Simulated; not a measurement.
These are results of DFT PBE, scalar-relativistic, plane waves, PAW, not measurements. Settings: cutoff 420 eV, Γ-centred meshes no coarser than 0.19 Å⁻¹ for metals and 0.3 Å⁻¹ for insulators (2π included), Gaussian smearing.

These are static lattice energies at zero pressure. Larger cells and other orderings weren't all tried, so the list isn't exhaustive. For metals, differences of a few meV/atom aren't resolved. No run is spin-polarised.

(1) Order these relaxed structures of Ba₂N by energy, lowest first, with the energy over the lowest of them.
A.

Space group Pccm (No. 49). a = 4.386 Å, b = 7.592 Å, c = 6.968 Å, α = 90.00°, β = 90.00°, γ = 90.00°
| atom | site | symmetry | x | y | z |
| --- | --- | --- | --- | --- | --- |
| Ba | 4q | ..m | 0.2473 | 0.3008 | 0.5000 |
| N | 2g | 222 | 0.0000 | 0.5000 | 0.7500 |

B.

Space group I4_1/amd:1 (No. 141). a = 5.869 Å, b = 5.869 Å, c = 12.022 Å, α = 90.00°, β = 90.00°, γ = 90.00°
| atom | site | symmetry | x | y | z |
| --- | --- | --- | --- | --- | --- |
| Ba | 8e | 2mm. | 0.0000 | 0.0000 | 0.2136 |
| N | 4a | -4m2 | 0.0000 | 0.0000 | 0.0000 |

C.

Space group I4/mmm (No. 139). a = 3.505 Å, b = 3.505 Å, c = 15.143 Å, α = 90.00°, β = 90.00°, γ = 90.00°
| atom | site | symmetry | x | y | z |
| --- | --- | --- | --- | --- | --- |
| Ba | 4e | 4mm | 0.5000 | 0.5000 | 0.0997 |
| N | 2a | 4/mmm | 0.0000 | 0.0000 | 0.0000 |

D.

Space group R-3m:H (No. 166). a = 4.021 Å, b = 4.021 Å, c = 22.802 Å, α = 90.00°, β = 90.00°, γ = 120.00°
| atom | site | symmetry | x | y | z |
| --- | --- | --- | --- | --- | --- |
| Ba | 6c | 3m | 0.0000 | 0.0000 | 0.2679 |
| N | 3a | -3m | 0.0000 | 0.0000 | 0.0000 |

E.

Space group Fm-3m (No. 225). a = 6.859 Å, b = 6.859 Å, c = 6.859 Å, α = 90.00°, β = 90.00°, γ = 90.00°
```
atom  site  symmetry       x       y       z
  Ba    8c      -43m  0.2500  0.7500  0.7500
   N    4a      m-3m  0.0000  0.0000  0.0000
```

Results:

(1) D (0 meV/atom), A (62 meV/atom), B (105 meV/atom), C (308 meV/atom), E (384 meV/atom).

Wall time of the runs, where recorded: PBE relaxation (2 atoms), 25 s; PBE cell relaxation (7 runs), 27 s to 5.2 min each. They ran on one thread of Intel Xeon Platinum 8488C (Sapphire Rapids) or Intel Xeon at 2.7 GHz (where recorded). Launch command of the longest: `dft run input.yaml --threads 1 --pin off --max-ram 2560MiB --backend cpu --events-out ev --progress --plain --runs-dir out`. The times give a sense of scale, and aren't a controlled comparison. Some hosts were shared, and the program was a development build.
